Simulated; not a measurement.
CdAu (Pm-3m)

Method: DFT r2SCAN, scalar-relativistic, plane waves, PAW.

Cutoff 500 eV; k points 12×12×12 on the computed 2-atom cell (Γ-centred); Gaussian smearing, width 0.10 eV; no spin polarisation.

The structure is relaxed at this level of theory with its symmetry kept.

```cif
data_structure
_symmetry_space_group_name_H-M 'P 1'
_symmetry_Int_Tables_number 1
_cell_length_a 3.3526
_cell_length_b 3.3526
_cell_length_c 3.3526
_cell_angle_alpha 90.000
_cell_angle_beta 90.000
_cell_angle_gamma 90.000
_cell_volume 37.68
loop_
_atom_site_label
_atom_site_type_symbol
_atom_site_fract_x
_atom_site_fract_y
_atom_site_fract_z
_atom_site_occupancy
Cd1 Cd 0.50000 0.50000 0.50000 1
Au1 Au 0.00000 0.00000 0.00000 1
```

```
Space group                                                       : Pm-3m (No. 221)
Volume per atom                                                   : 18.84 Å³
Formation energy from the elements' standard states (uncorrected) : -0.208 eV/atom
Generalised Kohn–Sham band gap                                    : none (metal)
Density of states at the Fermi level                              : 0.49 states/eV per cell
Bulk modulus                                                      : 104 GPa
Its pressure derivative                                           : 5.9
Bader charges (e)                                                 : Cd (1 in the cell) 0.57, Au (1 in the cell) -0.57
```

Spin-orbit coupling is left out, which matters for the bands of heavy elements.

Run times: 11 of the runs behind this needed 6.5 to 39 s of wall time each (median 9.8 s), on one thread of Arm Neoverse V2 (where recorded). Of these: r2SCAN single point (8 runs), 6.5 to 33 s each; r2SCAN cell relaxation, 39 s. Each time covers all that its run computed. Some hosts were shared, so the times are rough. The program was a development build.
